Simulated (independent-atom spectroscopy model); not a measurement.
**Yb₂S₃: electron backscattering and penetration**

Material: Yb₂S₃, density 6.171 g/cm³ (from a cell in the Crystallography Open Database). Monte Carlo simulation with 6000 electron tracks, free-atom Dirac elastic cross sections and the Joy-Luo stopping power; no straggling, secondaries or channelling.

Beam tilt 0° from the normal.

```
beam (keV)  backscatter coefficient  mean exit energy / beam energy  depth holding 99 % of tracks (nm)  median deposition depth (nm)  radius holding 90 % of exits (nm)
         3                     0.37                            0.72                                 93                            26                                 41
        20                     0.41                            0.74                               1600                           450                                830
        50                     0.43                            0.75                               6700                          2000                               3700
```

Run: 2.2 s of CPU time on 1 thread of Intel(R) Xeon(R) Processor @ 2.60GHz (shared host), peak memory 0.87 GiB.
